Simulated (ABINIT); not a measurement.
# Nb (Im-3m) in ABINIT: further runs

The runs below take Nb through band structure, equation of state, with PBE, PW91.

Everything below comes from runs of ABINIT 10.8.3 (patched build). Logs are shortened: lines on timing, memory, paths and dates and some standing lists are left out, and cuts for length are marked. The log counts tension as positive stress, the text compression.

**The experiment to reproduce.**

From “Pressure effects on the electronic structure and superconductivity of (TaNb)0.67(HfZrTi)0.33 high entropy alloy”, 2019, arxiv:1910.08312, for a bulk crystal of Nb: bulk modulus 169 GPa.

The results are compared with them further down.

### 1 The structure

Symmetry: Im-3m, No. 229, cubic system. The conventional cell has a = 3.328 Å, b = 3.328 Å, c = 3.328 Å, α = 90.00°, β = 90.00°, γ = 90.00°. Around Nb (site symmetry m-3m) lie 8 Nb at 2.88 Å.

### 2 Band structure, PBE

The input, run.abi:

```
# Datasets: ground state, then fixed potential
ndtset 2

# Pseudopotentials
pp_dirpath "./"
pseudos "Nb.GGA_PBE-JTH.xml"

# Structure
acell 2.8820459413 2.8820459413 2.8820459413 Angstrom
rprim
    -0.5773502692     0.5773502692     0.5773502692
     0.5773502692    -0.5773502692     0.5773502692
     0.5773502692     0.5773502692    -0.5773502692
ntypat 1
znucl 41
natom 1
typat 1
xcart
     0.0000000000     0.0000000000     0.0000000000 Angstrom

# Plane-wave basis
ecut 15.0
pawecutdg 30.0

# Exchange and correlation
ixc 11

# Bands and occupations
occopt 3
tsmear 0.05 eV

# SCF cycle
nstep 100

# Output
iomode 3
prtwf 0
prteig 0
prtebands 0
enunit 1
prtden1 1

# Dataset 1
kptopt1 1
ngkpt1 11 11 11
nshiftk1 1
shiftk1 0.0 0.0 0.0
nband1 11
tolvrs1 1.0e-9

# Dataset 2: bands along G-H-N-G-P-H
iscf2 -2
getden2 1
nband2 15
nbdbuf2 2
tolwfr2 1.0e-12
kptopt2 -5
ndivsm2 6
prteig2 1
kptbounds2
     0.0000000000     0.0000000000     0.0000000000
     0.5000000000    -0.5000000000     0.5000000000
     0.0000000000     0.0000000000     0.5000000000
     0.0000000000     0.0000000000     0.0000000000
     0.2500000000     0.2500000000     0.2500000000
     0.5000000000    -0.5000000000     0.5000000000
```

Potentials or basis: JTH PAW PBE v2.0.

The run is started by

```console
> abinit run.abi > log 2>&1
```

run.abo:

```text
.Version 10.8.3 of ABINIT
 DATASET    1 : space group Im -3 m (#229); Bravais cI (body-center cubic)
================================================================================
 Values of the parameters that define the memory need for DATASET  1.
     intxc =       0    ionmov =       0      iscf =      17    lmnmax =      18
     lnmax =       6     mgfft =      20  mpssoang =       3    mqgrid =    3001
     natom =       1  nloc_mem =       2    nspden =       1   nspinor =       1
    nsppol =       1      nsym =      48    n1xccc =       1    ntypat =       1
    occopt =       3   xclevel =       2
       mpw =         370          nfft =        8000          nkpt =          56
 PAW method is used; the additional fine FFT grid is defined by:
   mgfftf=        30    nfftf =     27000
================================================================================
================================================================================

 DATASET    2 : space group Im -3 m (#229); Bravais cI (body-center cubic)
================================================================================
 Values of the parameters that define the memory need for DATASET  2.
     intxc =       0    ionmov =       0      iscf =      -2    lmnmax =      18
     lnmax =       6     mgfft =      20  mpssoang =       3    mqgrid =    3001
     natom =       1  nloc_mem =       2    nspden =       1   nspinor =       1
    nsppol =       1      nsym =      48    n1xccc =       1    ntypat =       1
    occopt =       3   xclevel =       2
       mpw =         370          nfft =        8000          nkpt =          35
 PAW method is used; the additional fine FFT grid is defined by:
   mgfftf=        30    nfftf =     27000
================================================================================
================================================================================

--------------------------------------------------------------------------------
------------- Echo of variables that govern the present computation ------------
--------------------------------------------------------------------------------
 -outvars: echo values of preprocessed input variables --------
            acell      5.4462775113E+00  5.4462775113E+00  5.4462775113E+00 Bohr
              amu      9.29063800E+01
             ecut      1.50000000E+01 Hartree
           enunit           1
           getden1          0
           getden2          1
             iscf1         17
             iscf2         -2
                       outvar_i_n : Printing only first  50 k-points.
              ixc          11
           jdtset        1    2
[... 498 lines left out ...]
lattice_angles: [109.471, 109.471, 109.471, ] # degrees, (23, 13, 12)
lattice_volume:   1.2435905E+02
convergence: {deltae:  0.000E+00, res2:  0.000E+00, residm:  9.951E-13, diffor:  0.000E+00, }
etotal    :  -5.75299728E+01
entropy   :   0.00000000E+00
fermie    :   4.97800373E-01
cartesian_stress_tensor: null
pressure_GPa: null
xred      :
- [  0.0000E+00,   0.0000E+00,   0.0000E+00, Nb]
cartesian_forces: null
force_length_stats: {min: null, max: null, mean: null, }
...

 Integrated electronic density in atomic spheres:
 ------------------------------------------------
 Atom  Sphere_radius  Integrated_density
    1        2.22094         10.13029054

================================================================================

 ----iterations are completed or convergence reached----

 Mean square residual over all n,k,spin=   44.968E-14; max=  99.510E-14
 reduced coordinates (array xred) for    1 atoms
       0.000000000000      0.000000000000      0.000000000000

 cartesian coordinates (angstrom) at end:
    1      0.00000000000000     0.00000000000000     0.00000000000000
 length scales=  5.446277511341  5.446277511341  5.446277511341 bohr
              =  2.882045941300  2.882045941300  2.882045941300 angstroms
 Eigenvalues (   eV  ) for nkpt=  35  k points:
 kpt#   1, nband= 15, wtk=  1.00000, kpt=  0.0000  0.0000  0.0000 (reduced coord)
 -40.82033  -16.17391  -16.17391  -16.17391    7.71033   13.94894   13.94894   13.94894
  16.78330   16.78330   27.70232   27.70232   27.70232   38.27183   38.27183
 kpt#   2, nband= 15, wtk=  1.00000, kpt=  0.0625 -0.0625  0.0625 (reduced coord)
 -40.80347  -16.24401  -16.20435  -16.20435    8.02238   13.91823   13.91823   14.09030
  16.32556   16.94128   28.12927   28.24111   28.24111   35.35447   38.79813
 kpt#   3, nband= 15, wtk=  1.00000, kpt=  0.1250 -0.1250  0.1250 (reduced coord)
 -40.75691  -16.42766  -16.29524  -16.29524    8.88111   13.90249   13.90249   14.50603
  15.20760   17.35512   29.12822   29.70883   29.70883   31.71914   39.32079
 kpt#   4, nband= 15, wtk=  1.00000, kpt=  0.1875 -0.1875  0.1875 (reduced coord)
 -40.68965  -16.65405  -16.43314  -16.43314   10.05053   13.86101   14.06081   14.06081
  15.17230   17.83139   29.04778   30.27120   31.52966   31.52966   37.26786
 kpt#   5, nband= 15, wtk=  1.00000, kpt=  0.2500 -0.2500  0.2500 (reduced coord)
 -40.61401  -16.85086  -16.59786  -16.59786   11.08495   12.56826   14.52624   14.52624
  16.04163   18.18061   28.04563   31.35226   31.45964   31.45964   37.31895
 kpt#   6, nband= 15, wtk=  1.00000, kpt=  0.3125 -0.3125  0.3125 (reduced coord)
 -40.54280  -16.97798  -16.76482  -16.76482   11.37624   11.47623   15.36618   15.36618
[... 74 lines left out ...]
 -40.55205  -17.07488  -17.07488  -16.34906   11.83208   12.40093   12.40093   17.20113
  17.20113   23.68067   24.45936   24.45936   32.07532   32.75312   32.75312
 kpt#  32, nband= 15, wtk=  1.00000, kpt=  0.3929 -0.1786  0.3929 (reduced coord)
 -40.51853  -17.08320  -17.08320  -16.51069   11.61817   11.61817   13.09065   17.45611
  17.45611   23.90824   24.40148   24.40148   32.27690   32.27690   34.37937
 kpt#  33, nband= 15, wtk=  1.00000, kpt=  0.4286 -0.2857  0.4286 (reduced coord)
 -40.48026  -17.06836  -17.06836  -16.75253   10.79230   10.79230   15.09793   18.01290
  18.01290   23.78121   23.78121   23.90478   32.69289   32.69289   34.42289
 kpt#  34, nband= 15, wtk=  1.00000, kpt=  0.4643 -0.3929  0.4643 (reduced coord)
 -40.44981  -17.04859  -17.04859  -16.95918   10.19990   10.19990   17.49644   18.67536
  18.67536   22.90701   22.90701   23.29392   32.59845   33.42414   33.42414
 kpt#  35, nband= 15, wtk=  1.00000, kpt=  0.5000 -0.5000  0.5000 (reduced coord)
 -40.43823  -17.03979  -17.03979  -17.03979    9.98762    9.98762   19.02681   19.02681
  19.02681   22.45436   22.45436   22.45436   31.73163   33.76821   33.76821

== END DATASET(S) ==============================================================
================================================================================

 -outvars: echo values of variables after computation  --------
            acell      5.4462775113E+00  5.4462775113E+00  5.4462775113E+00 Bohr
           etotal1    -5.7529972845E+01
            fcart1    -0.0000000000E+00 -0.0000000000E+00 -0.0000000000E+00
            rprim     -5.7735026920E-01  5.7735026920E-01  5.7735026920E-01
                       5.7735026920E-01 -5.7735026920E-01  5.7735026920E-01
                       5.7735026920E-01  5.7735026920E-01 -5.7735026920E-01
           strten1     1.1149146929E-04  1.1149146929E-04  1.1149146929E-04
                       0.0000000000E+00  0.0000000000E+00  0.0000000000E+00
 Calculation completed.
```

Wall time 8.8 s (1 thread of Arm Neoverse V1, shared host); peak memory 0.11 GiB.

Results:

| Item | Value |
| --- | --- |
| Free energy | -1565.4703 eV |
| Band gap on the k mesh | none (metal or under the smearing width) |
| Valence electrons inside the program's atomic spheres | Nb 10.13 (radii [1.1753] Å) |

Levels at the corners of the path, in eV from the Fermi level:
| point | band 2 | band 3 | band 4 | band 5 | band 6 | band 7 | band 8 | band 9 | band 10 | band 11 |
| --- | --- | --- | --- | --- | --- | --- | --- | --- | --- | --- |
| Γ | -29.72 | -29.72 | -29.72 | -5.84 | 0.40 | 0.40 | 0.40 | 3.24 | 3.24 | 14.16 |
| H | -30.59 | -30.59 | -30.59 | -3.56 | -3.56 | 5.48 | 5.48 | 5.48 | 8.91 | 8.91 |
| N | -30.98 | -30.12 | -29.73 | -3.59 | -1.56 | 2.21 | 3.26 | 3.92 | 6.22 | 11.57 |
| Γ | -29.72 | -29.72 | -29.72 | -5.84 | 0.40 | 0.40 | 0.40 | 3.24 | 3.24 | 14.16 |
| P | -30.36 | -30.36 | -30.36 | -1.05 | -1.05 | -1.05 | 4.05 | 4.05 | 9.24 | 11.71 |
| H | -30.59 | -30.59 | -30.59 | -3.56 | -3.56 | 5.48 | 5.48 | 5.48 | 8.91 | 8.91 |

Caveat: the cutoff is too short for stress, so the log's stress isn't used.

(Continued in part 2 of 2.)
